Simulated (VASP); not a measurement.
RbCl: single point with PBE

Crystal: RbCl.

```xyz
2
Lattice="3.7169 0.0000 0.0000 0.0000 3.7169 0.0000 0.0000 0.0000 3.7169" Properties=species:S:1:pos:R:3 pbc="T T T"
Rb    0.0000    0.0000    0.0000
Cl    1.8584    1.8584    1.8584
```

Measurements of this composition are mostly on another form, of space group No. 225.

The cell isn't the ideal one: volume scaled by 0.98.

| Item | Value |
| --- | --- |
| Program | VASP 6.6.1 |
| Task | single point |
| Functional | PBE |
| Potentials or basis | VASP PAW PBE potentials, release 64 (Rb_sv, Cl) |
| Cutoff | 520 eV |
| k mesh | 7 × 7 × 7 |
| Occupations | fermi-dirac, width 0.02 eV |
| Spin | no spin polarisation |

* Pressure: 6.4 GPa
* Band gap on the k mesh: 5.90 eV, indirect (least direct gap 5.92 eV)

Levels at points of the mesh, in eV from the valence-band top:
| k point | band 4 | band 5 | band 6 | band 7 | band 8 | band 9 | band 10 | band 11 | band 12 | band 13 |
| --- | --- | --- | --- | --- | --- | --- | --- | --- | --- | --- |
| (0.00, 0.00, 0.00) | -8.11 | -8.11 | -0.02 | -0.02 | -0.02 | 5.90 | 6.08 | 6.08 | 11.58 | 11.58 |

It took 26 s on 1 thread of Intel(R) Xeon(R) Platinum 8175M CPU @ 2.50GHz (Skylake/Cascade Lake) (shared host), peak memory 0.15 GiB.

Caveat: an odd mesh through Γ misses points on the zone boundary, where band edges often lie.
